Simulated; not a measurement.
# LaSe: relaxing cell and atoms and elastic constants

The task, for LaSe: 2 runs in a chain (relaxing cell and atoms and elastic constants).

Computed with an electronic-structure code (DFT PBEsol, scalar-relativistic, plane waves, PAW, unless a step's input says otherwise).

**Measured values to compare with.**

From “Elastic constants and high-pressure structural transitions in lanthanum monochalcogenides from experiment and theory”, 2007, arxiv:cond-mat/0701778, for a powder of LaSe: lattice constant a 6.067 Å.

The results are compared with them further down.

**1. Starting point**

It takes space group Fm-3m (No. 225, cubic). Conventional cell: a = 6.070 Å, b = 6.070 Å, c = 6.070 Å, α = 90.00°, β = 90.00°, γ = 90.00°. La (site symmetry m-3m) is surrounded by 6 Se at 3.04 Å. Around Se (site symmetry m-3m) lie 6 La at 3.04 Å.

As a file:

```cif
data_structure
_symmetry_space_group_name_H-M 'Fm-3m'
_symmetry_Int_Tables_number 225
_cell_length_a 6.0700
_cell_length_b 6.0700
_cell_length_c 6.0700
_cell_angle_alpha 90.000
_cell_angle_beta 90.000
_cell_angle_gamma 90.000
_cell_volume 223.65
loop_
_atom_site_label
_atom_site_type_symbol
_atom_site_symmetry_multiplicity
_atom_site_Wyckoff_symbol
_atom_site_fract_x
_atom_site_fract_y
_atom_site_fract_z
_atom_site_occupancy
La1 La 4 a 0.00000 0.00000 0.00000 1
Se1 Se 4 b 0.50000 0.00000 0.00000 1
```

**2. Relaxing cell and atoms: LaSe, no spin**

File input.yaml:

```yaml
crystal:
  lattice:
    - [0.0, 3.035, 3.035]
    - [3.035, 0.0, 3.035]
    - [3.035, 3.035, 0.0]
  atoms:
    - { symbol: La, position: [0.0, 0.0, 0.0] }
    - { symbol: Se, position: [0.5, 0.5, 0.5] }
scf:
  occupations: { method: fermi_dirac, width: 0.05 }
output:
  forces: true
  stress: true
  eigenvalues: true
  dos: { method: tetrahedron, nscf_kmesh: { grid: [32, 32, 32] }, de: 0.02 }
  write_density: true
  write_potential: true
  elf: true
  volumetric_format: npy
hamiltonian:
  xc: pbesol
relax:
  f_tol: 0.005
  max_steps: 60
  cell: { stress_tol: 0.03 }
kpoints:
  mp_grid: { grid: [20, 20, 20] }
```

The run is started by

```console
$ dft run input.yaml --threads 4 --pin off --max-ram 8192MiB --backend cpu --events-out ev --progress --plain --runs-dir out
```

The log of the run:

```text
Warning: RAYON_NUM_THREADS=4 ignored (pool sized by the plan → 4); use --threads N
Engine: dft, aarch64-unknown-linux-gnu
Pseudopotentials: kind: paw
Pseudopotential: La, paw, valence charge 11, recommended cutoff 420 eV (normal), La.paw
Pseudopotential: Se, paw, valence charge 16, recommended cutoff 420 eV (normal), Se.paw
Functional definition: PBEsol
  exchange = pbesol_x
  correlation = pbesol_c
Crystal: 2 atoms, lattice volume = 55.912 Å³
Basis set: ecut = 420 eV, 1067 PW (Γ), exchange–correlation on 60×60×60 points (8 copies of the dense FFT grid, shifted against one another)
Bands: 18, of which v1, the nominal top of the filled ones, is band 14 counted from 1 (13 counted from 0)
Symmetry: 48 space group operations
Space group: Fm-3m (ITA 225), of the structure as read, at distance tolerance 3.8e-5 Å
k-points: 256 of 8000
Non-local potential: La, projectors of the file, l = 0: 3, l = 1: 2, l = 2: 2, l = 3: 3
Non-local potential: Se, projectors of the file, l = 0: 2, l = 1: 2, l = 2: 3, l = 3: 1
PAW form: soft (Blöchl's): semilocal exchange-correlation on the pseudo side does not see the compensation charge
PAW frozen core: La, regenerated for the run's functional, and the local potential with it (the file was generated under x = pbe(κ = 0.804, μ = 0.2195149727645171), c = pbe(β = 0.06672455060314922))
PAW frozen core: Se, regenerated for the run's functional, and the local potential with it (the file was generated under x = pbe(κ = 0.804, μ = 0.2195149727645171), c = pbe(β = 0.06672455060314922))
PAW one-centre angular grid: La, 590 points (default); XC on 64 Gauss nodes
PAW one-centre angular grid: Se, 590 points (default); XC on 64 Gauss nodes
Initial density: superposition of atomic densities (neutral atoms: chi_scale 0, normalization atom), corrected by the library's trained network
Initial wavefunctions: pseudopotential atomic-orbital guess
Functional: x = pbesol(κ = 0.804, μ = 0.12345679012345678), c = pbesol(β = 0.046)
SCF iter   1: F=—  HF=-11589.537088 eV  |F-HF|=—  |Δ(HF+E_count)|=         —  Δρ=2.32e-3  dr2=4.40e-3  ethr=1.77e-3  ⟨swp⟩=4.0  Hψ=18472  notcnv=0
preconditioner: auto → Kerker (q_TF=auto, 2.417 Å⁻¹)  [metal: Δε(μ)=0.013 eV  Ē_g=11.565 eV  σ=0.050 eV  W_gap=0.06  n_scr=14 (ndim 8)  ℏωp=19.2 eV  f_vac=0.000  D(μ)=1.35/eV (n_scr^D=14)]
SCF iter   2: F=—  HF=-11589.535300 eV  |F-HF|=—  |Δ(HF+E_count)|=   1.79e-3  Δρ=1.31e-3  dr2=1.34e-3  ethr=1.63e-5  ⟨swp⟩=2.6  Hψ=10776  notcnv=0
SCF iter   3: F=—  HF=-11589.535057 eV  |F-HF|=—  |Δ(HF+E_count)|=   2.42e-4  Δρ=4.97e-4  dr2=2.19e-4  ethr=4.97e-6  ⟨swp⟩=2.0  Hψ=6521  notcnv=0
SCF iter   4: F=—  HF=-11589.535023 eV  |F-HF|=—  |Δ(HF+E_count)|=   3.46e-5  Δρ=1.58e-4  dr2=1.35e-5  ethr=8.10e-7  ⟨swp⟩=2.0  Hψ=5735  notcnv=0
SCF iter   5: F=—  HF=-11589.535021 eV  |F-HF|=—  |Δ(HF+E_count)|=   1.92e-6  Δρ=4.02e-5  dr2=9.82e-7  ethr=4.99e-8  ⟨swp⟩=2.2  Hψ=8061  notcnv=0
SCF iter   6: F=-11589.535021 eV  HF=-11589.535021 eV  |F-HF|=3.21e-8  |Δ(HF+E_count)|=   2.35e-7  Δρ=1.06e-5  dr2=8.54e-8  ethr=3.70e-10  ⟨swp⟩=6.6  Hψ=29651  notcnv=0
SCF 1 converged in 6 iterations: F = -11589.535021 eV  dr2 = 8.54e-8
relax step   1: F+E_penalty+E_count = -11589.53502116 eV  Δ(F+E_penalty+E_count) = +0.000e0 eV  max|allowed force component| = 1.594e-30 eV/Å  Δτ_max = 0.0000 Å  P = -1.815 GPa  Ω = 55.912 Å³  (6 SCF iters, dr2 threshold 1.00e-7 eV, accepted)
Crystal: 2 atoms, lattice volume = 53.111 Å³
Basis set: ecut = 420 eV, 1037 PW (Γ), exchange–correlation on 60×60×60 points (8 copies of the dense FFT grid, shifted against one another)
Initial density: handed on by an earlier stage of this run
Initial wavefunctions: those handed on with the density
iter 1 solved again at ethr=1.73e-5 eV; its pass at ethr=3.10e-3 eV (dr2=4.68e-3 eV) is discarded
SCF iter   1: F=—  HF=-11589.535455 eV  |F-HF|=—  |Δ(HF+E_count)|=         —  Δρ=2.19e-3  dr2=4.72e-3  ethr=1.73e-5  ⟨swp⟩=1.9  Hψ=34301  notcnv=0
preconditioner: auto → Kerker (q_TF=auto, 2.437 Å⁻¹)  [metal: Δε(μ)=0.008 eV  Ē_g=11.647 eV  σ=0.050 eV  W_gap=0.04  n_scr=14 (ndim 8)  ℏωp=19.7 eV  f_vac=0.000  D(μ)=1.28/eV (n_scr^D=8)]
SCF iter   2: F=—  HF=-11589.534233 eV  |F-HF|=—  |Δ(HF+E_count)|=   1.22e-3  Δρ=1.21e-3  dr2=1.27e-3  ethr=1.73e-5  ⟨swp⟩=2.0  Hψ=6653  notcnv=0
SCF iter   3: F=—  HF=-11589.533749 eV  |F-HF|=—  |Δ(HF+E_count)|=   4.84e-4  Δρ=3.12e-4  dr2=6.27e-5  ethr=4.70e-6  ⟨swp⟩=2.9  Hψ=7224  notcnv=0
SCF iter   4: F=—  HF=-11589.533718 eV  |F-HF|=—  |Δ(HF+E_count)|=   3.04e-5  Δρ=1.36e-4  dr2=1.03e-5  ethr=2.32e-7  ⟨swp⟩=2.0  Hψ=8076  notcnv=0
SCF iter   5: F=—  HF=-11589.533717 eV  |F-HF|=—  |Δ(HF+E_count)|=   1.42e-6  Δρ=4.05e-5  dr2=1.46e-6  ethr=3.83e-8  ⟨swp⟩=2.0  Hψ=8084  notcnv=0
SCF iter   6: F=-11589.533717 eV  HF=-11589.533717 eV  |F-HF|=2.50e-8  |Δ(HF+E_count)|=   1.56e-7  Δρ=1.09e-5  dr2=8.12e-8  ethr=7.41e-10  ⟨swp⟩=6.6  Hψ=30741  notcnv=0
the search or the solves at the SCF's close seem to have found levels that the self-consistency loop had missed (the run counts 1). By its estimate they hold under 1e-12 electrons; where the run keeps them, the occupations were computed again with them
SCF 2 converged in 6 iterations: F = -11589.533717 eV  dr2 = 8.12e-8
relax step   2: F+E_penalty+E_count = -11589.53371670 eV  Δ(F+E_penalty+E_count) = +1.304e-3 eV  max|allowed force component| = 3.451e-31 eV/Å  Δτ_max = 0.0000 Å  P = +2.169 GPa  Ω = 53.111 Å³  energy of the carried Pulay correction = +1.395e-4 eV  (6 SCF iters, dr2 threshold 2.00e-7 eV, rejected (line search))
Crystal: 2 atoms, lattice volume = 54.600 Å³
iter 1 solved again at ethr=5.36e-6 eV; its pass at ethr=3.10e-3 eV (dr2=1.45e-3 eV) is discarded
SCF iter   1: F=—  HF=-11589.543574 eV  |F-HF|=—  |Δ(HF+E_count)|=         —  Δρ=1.19e-3  dr2=1.45e-3  ethr=5.36e-6  ⟨swp⟩=1.1  Hψ=34082  notcnv=0
preconditioner: auto → Kerker (q_TF=auto, 2.426 Å⁻¹)  [metal: Δε(μ)=0.016 eV  Ē_g=11.625 eV  σ=0.050 eV  W_gap=0.08  n_scr=14 (ndim 8)  ℏωp=19.5 eV  f_vac=0.000  D(μ)=1.32/eV (n_scr^D=14)]
SCF iter   2: F=—  HF=-11589.543199 eV  |F-HF|=—  |Δ(HF+E_count)|=   3.75e-4  Δρ=6.52e-4  dr2=3.87e-4  ethr=5.36e-6  ⟨swp⟩=2.0  Hψ=5455  notcnv=0
SCF iter   3: F=—  HF=-11589.543053 eV  |F-HF|=—  |Δ(HF+E_count)|=   1.47e-4  Δρ=1.73e-4  dr2=2.01e-5  ethr=1.43e-6  ⟨swp⟩=2.9  Hψ=7250  notcnv=0
SCF iter   4: F=—  HF=-11589.543041 eV  |F-HF|=—  |Δ(HF+E_count)|=   1.19e-5  Δρ=7.48e-5  dr2=3.31e-6  ethr=7.45e-8  ⟨swp⟩=2.0  Hψ=8076  notcnv=0
SCF iter   5: F=—  HF=-11589.543041 eV  |F-HF|=—  |Δ(HF+E_count)|=   3.12e-7  Δρ=2.25e-5  dr2=4.74e-7  ethr=1.22e-8  ⟨swp⟩=2.0  Hψ=8088  notcnv=0
SCF iter   6: F=—  HF=-11589.543040 eV  |F-HF|=—  |Δ(HF+E_count)|=   2.17e-7  Δρ=6.49e-6  dr2=2.95e-8  ethr=1.76e-9  ⟨swp⟩=2.8  Hψ=8212  notcnv=0
SCF iter   7: F=—  HF=-11589.543040 eV  |F-HF|=—  |Δ(HF+E_count)|=   2.69e-9  Δρ=1.10e-6  dr2=5.92e-10  ethr=1.09e-10  ⟨swp⟩=2.9  Hψ=7762  notcnv=0
SCF iter   8: F=—  HF=-11589.543040 eV  |F-HF|=—  |Δ(HF+E_count)|=  2.35e-10  Δρ=2.33e-7  dr2=2.71e-11  ethr=2.19e-12  ⟨swp⟩=2.5  Hψ=7984  notcnv=0
SCF iter   9: F=-11589.543040 eV  HF=-11589.543040 eV  |F-HF|=3.64e-12  |Δ(HF+E_count)|=  9.09e-12  Δρ=2.27e-8  dr2=2.57e-13  ethr=1.00e-12  ⟨swp⟩=5.1  Hψ=19733  notcnv=0
SCF 3 converged in 9 iterations: F = -11589.543040 eV  dr2 = 2.57e-13
relax step   3: F+E_penalty+E_count = -11589.54304036 eV  Δ(F+E_penalty+E_count) = -8.019e-3 eV  max|allowed force component| = 7.231e-31 eV/Å  Δτ_max = 0.0000 Å  P = -0.090 GPa  Ω = 54.600 Å³  energy of the carried Pulay correction = +6.443e-5 eV  (9 SCF iters, accepted)
Crystal: 2 atoms, lattice volume = 54.534 Å³
iter 1 solved again at ethr=1.01e-8 eV; its pass at ethr=3.10e-3 eV (dr2=2.73e-6 eV) is discarded
SCF iter   1: F=—  HF=-11589.543067 eV  |F-HF|=—  |Δ(HF+E_count)|=         —  Δρ=5.27e-5  dr2=2.84e-6  ethr=1.01e-8  ⟨swp⟩=2.0  Hψ=33159  notcnv=0
preconditioner: auto → Kerker (q_TF=auto, 2.427 Å⁻¹)  [metal: Δε(μ)=0.015 eV  Ē_g=11.612 eV  σ=0.050 eV  W_gap=0.08  n_scr=14 (ndim 8)  ℏωp=19.5 eV  f_vac=0.000  D(μ)=1.32/eV (n_scr^D=14)]
SCF iter   2: F=—  HF=-11589.543062 eV  |F-HF|=—  |Δ(HF+E_count)|=   4.72e-6  Δρ=2.89e-5  dr2=7.66e-7  ethr=1.01e-8  ⟨swp⟩=2.0  Hψ=5460  notcnv=0
SCF iter   3: F=—  HF=-11589.543062 eV  |F-HF|=—  |Δ(HF+E_count)|=   2.87e-7  Δρ=7.30e-6  dr2=3.46e-8  ethr=2.84e-9  ⟨swp⟩=2.1  Hψ=5985  notcnv=0
SCF iter   4: F=-11589.543062 eV  HF=-11589.543062 eV  |F-HF|=1.56e-9  |Δ(HF+E_count)|=   1.05e-8  Δρ=3.00e-6  dr2=5.69e-9  ethr=7.46e-11  ⟨swp⟩=7.7  Hψ=27180  notcnv=0
SCF 4 converged in 4 iterations: F = -11589.543062 eV  dr2 = 5.69e-9
relax step   4: F+E_penalty+E_count = -11589.54306151 eV  Δ(F+E_penalty+E_count) = -2.114e-5 eV  max|allowed force component| = 9.532e-31 eV/Å  Δτ_max = 0.0000 Å  P = +0.004 GPa  Ω = 54.534 Å³  energy of the carried Pulay correction = +6.774e-5 eV  (4 SCF iters, dr2 threshold 2.01e-8 eV, accepted)
Initial wavefunctions: pseudopotential atomic-orbital guess (no wavefunctions were taken with the density)
iter 1 solved again at ethr=4.48e-8 eV; its pass at ethr=3.10e-3 eV (dr2=1.21e-5 eV) is discarded
SCF iter   1: F=—  HF=-11589.542997 eV  |F-HF|=—  |Δ(HF+E_count)|=         —  Δρ=1.01e-5  dr2=1.17e-8  ethr=4.48e-8  ⟨swp⟩=3.0  Hψ=33505  notcnv=0
preconditioner: auto → Kerker (q_TF=auto, 2.427 Å⁻¹)  [metal: Δε(μ)=0.015 eV  Ē_g=11.613 eV  σ=0.050 eV  W_gap=0.08  n_scr=14 (ndim 8)  ℏωp=19.5 eV  f_vac=0.000  D(μ)=1.32/eV (n_scr^D=14)]
SCF iter   2: F=—  HF=-11589.542993 eV  |F-HF|=—  |Δ(HF+E_count)|=   3.95e-6  Δρ=6.07e-6  dr2=7.91e-9  ethr=4.32e-11  ⟨swp⟩=2.9  Hψ=8830  notcnv=0
SCF iter   3: F=—  HF=-11589.542993 eV  |F-HF|=—  |Δ(HF+E_count)|=   4.53e-9  Δρ=2.59e-6  dr2=1.87e-9  ethr=2.93e-11  ⟨swp⟩=2.1  Hψ=5244  notcnv=0
SCF iter   4: F=—  HF=-11589.542993 eV  |F-HF|=—  |Δ(HF+E_count)|=  3.06e-10  Δρ=4.57e-7  dr2=1.45e-10  ethr=6.94e-12  ⟨swp⟩=2.9  Hψ=8017  notcnv=0
SCF iter   5: F=—  HF=-11589.542993 eV  |F-HF|=—  |Δ(HF+E_count)|=  5.46e-12  Δρ=1.23e-7  dr2=9.61e-12  ethr=1.00e-12  ⟨swp⟩=1.2  Hψ=4883  notcnv=0
SCF iter   6: F=-11589.542993 eV  HF=-11589.542993 eV  |F-HF|=5.46e-12  |Δ(HF+E_count)|=  3.64e-12  Δρ=1.41e-8  dr2=9.50e-14  ethr=1.00e-12  ⟨swp⟩=5.0  Hψ=19047  notcnv=0
SCF 5 converged in 6 iterations: F = -11589.542993 eV  dr2 = 9.50e-14
relax step   5: F+E_penalty+E_count = -11589.54299309 eV  Δ(F+E_penalty+E_count) = +6.842e-5 eV  max|allowed force component| = 1.118e-30 eV/Å  Δτ_max = 0.0000 Å  P = +0.004 GPa  Ω = 54.534 Å³  stress off target by 4.27e-3 GPa  SCF on the basis re-selected at this cell (its energy is not comparable with the rows above)  (6 SCF iters)
basis re-selected at this cell: Δ(F+E_penalty+E_count) = +6.842e-5 eV, ΔP = +0.000 GPa vs the last step (what re-selecting the basis moved, of the pressure what is left beyond the Pulay correction that the steps carried, after the strain that the cell walked since its last selection, with what the two solves' SCF thresholds leave and, on support functions, any second-order correction that the steps lacked; it is no measure of the basis error at this ecutwfc). This SCF's stress stands 4.27e-3 GPa from its target on what of the cell is left free (relax.cell.stress_tol is 3.00e-2 GPa) and its largest allowed force component is 1.12e-30 eV/Å (relax.f_tol is 5.00e-3 eV/Å): within both
NSCF: frozen V_eff on 897 k-points
SCF converged after 6 iterations
Free energy (F): -11589.542993 eV
Harris-Foulkes:  -11589.542993 eV  (|F-HF|=5.46e-12)
Internal energy: -11589.532386 eV  (E = F + TS)
E sigma→0 (E₀):  -11589.537690 eV
Entropy (-TS):   -0.010607 eV (-5.304 meV/atom)
Fermi energy:    12.291925 eV
--- Per-component energies (eV) ---
  E_band       = -373.144831
  E_kinetic    = 313.146112
  E_local      = -2788.494288  (includes V_loc(G=0)·N_el)
  E_nonlocal   = -494.863766
  E_hartree    = 1346.065167
  E_xc         = -243.145608
  E_vxc        = -247.338575  (∫ρ·V_xc dr)
  E_paw        = -7197.277808  (= ΣΔE_a)
  E_vpaw       = 152.275974  (= ΣTr[D̂ρ^β])
  E_aug_tail   = -0.000607  (compensation charges beyond the density's cutoff)
  E_ewald      = -2526.139548
  E_core_change = 1.177960  (= ΣΔE_core)
  E_smearing   = -0.010607  (= −TS)
  E_closure    = 0.000000  (closes the sum)
  Σ components = -11589.542993   (vs F -11589.542993, Δ=0.00e0)
--- Forces (eV/Å), atoms counted from 1 ---
  atom   1  La    -0.00000000    -0.00000000    -0.00000000
  atom   2  Se     0.00000000    -0.00000000     0.00000000
  max |Σ_I F_I| component: 1.07e-30 eV/Å
--- Stress (GPa, compression-positive) ---
        0.004267      -0.000000      -0.000000
       -0.000000       0.004267      -0.000000
       -0.000000      -0.000000       0.004267
  P = ⅓ Tr σ = 0.0043 GPa (0.043 kbar)
--- Band table (eV; the first three rows and the last of 256) ---
  k-point 0: bands = ["-36.1843", "-36.1843", "-36.1746", "-36.1746", "-36.1746", "-20.8334", "-4.4041", "-4.4041", "-4.4041", "-1.8592", "9.3915", "9.3915", "9.3915", "12.4057", "12.4057", "12.4057", "13.3374", "13.3374"]
  k-point 1: bands = ["-36.1843", "-36.1843", "-36.1746", "-36.1746", "-36.1746", "-20.8321", "-4.4426", "-4.4051", "-4.4051", "-1.8130", "9.2768", "9.3288", "9.3288", "12.3956", "12.4419", "12.4419", "13.4020", "13.4020"]
  k-point 2: bands = ["-36.1843", "-36.1843", "-36.1746", "-36.1746", "-36.1746", "-20.8281", "-4.5478", "-4.4078", "-4.4078", "-1.6852", "8.9772", "9.1605", "9.1605", "12.3741", "12.5454", "12.5454", "13.5587", "13.5587"]
  k-point 255: bands = ["-36.1845", "-36.1843", "-36.1745", "-36.1745", "-36.1744", "-20.7584", "-4.8338", "-4.8006", "-4.8006", "-1.1923", "7.7793", "8.6294", "8.6294", "12.7666", "12.7666", "13.8940", "13.8940", "13.9583"]
--- Relaxed structure (4 steps of the walk, 3 accepted, 1 SCFs on fresh bases) ---
  F+E_penalty+E_count = -11589.54299309 eV   max|allowed force component| = 1.118e-30 eV/Å   (the final SCF, on the basis selected at the relaxed cell)
  cell:  # Å, volume = 54.5336 Å³
    - [-2.038148813158236e-34, 3.009848418720669, 3.009848418720669]
    - [3.009848418720669, 0.0, 3.009848418720669]
    - [3.009848418720669, 3.009848418720669, 1.019074406579118e-33]
  atoms:
    - { symbol: La, position: [2.813374737125052e-48, -2.775800450151763e-48, -3.010639743734822e-48] }
    - { symbol: Se, position: [0.5, 0.5, 0.5] }
```

Wall time 26 s (4 threads of Arm Neoverse V1, shared host); peak memory 0.78 GiB.

Relaxation path:

```csv
step,E - E(step 1) (eV/cell),largest force component (eV/Å),pressure (GPa),volume (Å³)
1,0.0000,0.0000,-1.81,55.91
2,0.0013,0.0000,2.17,53.11
3,-0.0080,0.0000,-0.09,54.60
4,-0.0080,0.0000,0.00,54.53
5,-0.0080,0.0000,0.00,54.53
```

Step 1 is the start. Step 5 repeats the geometry before it on a plane-wave basis chosen anew for that cell, so its energy need not be comparable with the rows above. Step 2 was tried and not accepted.

Lengths and angles in the start's conventional setting:

|  | before | after | change |
| --- | --- | --- | --- |
| a (Å) | 6.070 | 6.020 | -0.8 % |
| b (Å) | 6.070 | 6.020 | -0.8 % |
| c (Å) | 6.070 | 6.020 | -0.8 % |
| volume (Å³/atom) | 27.96 | 27.27 | -2.5 % |
| shortest distance (Å) | 3.035 | 3.010 | -0.8 % |
| space group (0.01 Å) | Fm-3m | Fm-3m | same |

The run keeps the 48 symmetry operations of the start, so it could not have lowered the symmetry.

Counts of states by energy window (eV from the Fermi level), total and by projection:

```
from  to  total
  -5  -4   2.56
  -4  -3   2.82
  -3  -2   0.02
  -2  -1   0.22
  -1   0   0.79
```

The solved bands begin to run out at 1.0 eV, so nothing above is shown.

Below -5 eV lie 21 or so more states.

The maps below are laid out on this run's own conventional cell (a, b, c = 6.020, 6.020, 6.020 Å).

Density in a lattice plane of the grid's cell (edges 6.02 and 6.02 Å, at 0.000 of the third edge), which holds La and Se.

Values in e/Å³, 12 rows by 12 columns:
```
 1.63  1.51  0.52  0.18  0.42  1.83  7.02  1.84  0.42  0.18  0.52  1.51
 0.80  0.52  0.17  0.10  0.19  0.42  0.58  0.42  0.19  0.10  0.17  0.52
 0.23  0.18  0.10  0.07  0.10  0.18  0.23  0.18  0.10  0.07  0.10  0.18
 0.58  0.42  0.19  0.10  0.17  0.52  0.80  0.52  0.17  0.10  0.19  0.42
 7.02  1.83  0.42  0.18  0.52  1.51  1.63  1.51  0.52  0.18  0.42  1.84
45.31  7.02  0.58  0.23  0.80  1.63  1.39  1.63  0.80  0.23  0.58  7.02
 7.02  1.84  0.42  0.18  0.52  1.51  1.63  1.51  0.52  0.18  0.42  1.83
 0.58  0.42  0.19  0.10  0.17  0.52  0.80  0.52  0.17  0.10  0.19  0.42
 0.23  0.18  0.10  0.07  0.10  0.18  0.23  0.18  0.10  0.07  0.10  0.18
 0.80  0.52  0.17  0.10  0.19  0.42  0.58  0.42  0.19  0.10  0.17  0.52
 1.63  1.51  0.52  0.18  0.42  1.84  7.02  1.83  0.42  0.18  0.52  1.51
 1.39  1.63  0.80  0.23  0.58  7.02 45.31  7.02  0.58  0.23  0.80  1.63
```
Columns run along the first of these edges and rows up along the second, over one cell in 12 and 12 even steps from the bottom left corner. Atoms in the plane (fractional): La at (0.00, 0.00), La at (0.50, 0.50), Se at (0.00, 0.50), Se at (0.50, 0.00).

ELF in the same plane.

Ten even steps from '0' (0.02) to '9' (0.83):
```
148973168974347986137984
899962158998889985126999
998621147899999874112689
443100124566766542100134
211111011111211111011111
766542100134443100124566
999874112689998621147899
889985126999899962158998
347986137984148973168974
026996238960006983269962
347986137984148973168974
889985126999899962158998
999874112689998621147899
766542100134443100124566
211111011111211111011111
443100124566766542100134
998621147899999874112689
899962158998889985126999
148973168974347986137984
006983269962026996238960
```
Columns run along the first of these edges and rows up along the second, over one cell in 24 and 20 even steps from the bottom left corner. Atoms in the plane (fractional): La at (0.00, 0.00), La at (0.50, 0.50), Se at (0.00, 0.50), Se at (0.50, 0.00).

Both are smooth fields of the valence electrons: close to the nuclei they are not physical.

Maxima of ELF outside the ion cores: 0.79 in the shell around Se, 0.9 Å from Se.

(Part 1 of 2 ends here.)
